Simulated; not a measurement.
**Forms of MoP: one energy to predict**

These are results of an electronic-structure code, DFT PBE, scalar-relativistic, plane waves, PAW, not measurements. All cells share a 420 eV cutoff and Γ-centred k meshes spaced at most about 0.3 Å⁻¹ (about 0.25 or finer for metals, 2π included). No spin polarisation.

All energies are static (0 K, no zero-point motion). Rows are sorted by volume; energies count from the lowest form computed. Coordination counts P atoms around Mo (those within 1.25 times the shortest such distance or 1.15 times the sum of covalent radii). The table shows 5 of 7 forms computed.

| row | form | source | atoms | coordination | V (Å³/atom) | gap on mesh (eV) | ΔE (meV/atom) |
| --- | --- | --- | --- | --- | --- | --- | --- |
| 1 | tungsten carbide type, P-6m2 | COD | 2 | Mo 6 | 14.5 | 0 | 0 |
| 2 | Cmmm | invented | 2 | Mo 4 | 14.6 | 0 | 741 |
| 3 | litharge type, P4/nmm | invented | 4 | Mo 4 | 15.0 | 0 | ? |
| 4 | rock salt type, Fm-3m | invented | 2 | Mo 6 | 15.2 | 0 | 676 |
| 5 | P6_3/mmc | invented | 4 | Mo 5 | 17.8 | 0 | 601 |

The cell of row 3:

```cif
data_structure
_symmetry_space_group_name_H-M 'P4/nmm:1'
_symmetry_Int_Tables_number 129
_cell_length_a 3.4234
_cell_length_b 3.4234
_cell_length_c 5.1035
_cell_angle_alpha 90.000
_cell_angle_beta 90.000
_cell_angle_gamma 90.000
_cell_volume 59.81
loop_
_atom_site_label
_atom_site_type_symbol
_atom_site_symmetry_multiplicity
_atom_site_Wyckoff_symbol
_atom_site_fract_x
_atom_site_fract_y
_atom_site_fract_z
_atom_site_occupancy
Mo1 Mo 2 c 0.00000 0.50000 0.34226 1
P1 P 2 a 0.00000 0.00000 0.00000 1
```

Question: How far above the lowest form does the open row lie?

Answer: 0.64 eV/atom, which puts it above row 5 and below row 4. Counting P atoms around Mo, row 3 has Mo 4 and the lowest form (row 1) has Mo 6. Row 3 holds P–P nets (shortest 2.42 Å); in the lowest form (row 1) the shortest P–P distance is 3.20 Å.

The lowest form is a structure that the Crystallography Open Database (COD) lists.

Cells relaxed within their symmetry can be saddle points. Some types were kept out of the candidates beforehand, so the set may lack a known form.
